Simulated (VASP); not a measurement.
AlIr:

```
Ir Al
1.0
     2.99455    0.00000    0.00000
     0.00000    2.99455    0.00000
     0.00000    0.00000    2.99455
Ir Al
1 1
Direct
  0.50000 0.50000 0.50000
  0.00000 0.00000 0.00000
```

The cell comes from a database or a generator and needn't be the stable form of this composition.

```yaml
Program: VASP 6.6.1
Task: relaxation of cell and atoms
Functional: LDA
Potentials_or_basis: VASP PAW LDA potentials, release 64 (Ir, Al)
Cutoff: 600 eV
k_mesh: 8 × 8 × 8
Occupations: fermi-dirac, width 0.05 eV
Spin: no spin polarisation
```

At the start: pressure -5.0 GPa; volume 13.43 Å³/atom.

How do energy, volume and symmetry change on relaxing?

Over 4 steps the energy falls by 4.4 meV/atom and the volume is 13.15 Å³/atom (-2.0 %); space group Pm-3m (No. 221, to 0.05 Å).

Step by step:
| step | energy change (eV) | largest force (eV/Å) | pressure (GPa) | volume (Å³) |
| --- | --- | --- | --- | --- |
| 1 | 0.0000 | 0.0000 | -5.04 | 26.85 |
| 2 | 0.0287 | 0.0000 | 11.74 | 25.24 |
| 3 | -0.0087 | 0.0000 | -0.07 | 26.32 |
| 4 | -0.0087 | 0.0000 | 0.03 | 26.30 |

Final structure:
```
CELL_PARAMETERS angstrom
2.97402 0.00000 0.00000
0.00000 2.97402 0.00000
0.00000 0.00000 2.97402
ATOMIC_POSITIONS crystal
Ir 0.50000 0.50000 0.50000
Al 0.00000 0.00000 0.00000
```

Cost: the LDA cell relaxation behind this (2 atoms in its input) took 16 s of wall time on one MPI rank of Intel Xeon Platinum 8488C (Sapphire Rapids). Command: `mpirun -np 1 vasp_std > vasp.out`. The host was shared, so the time is rough.
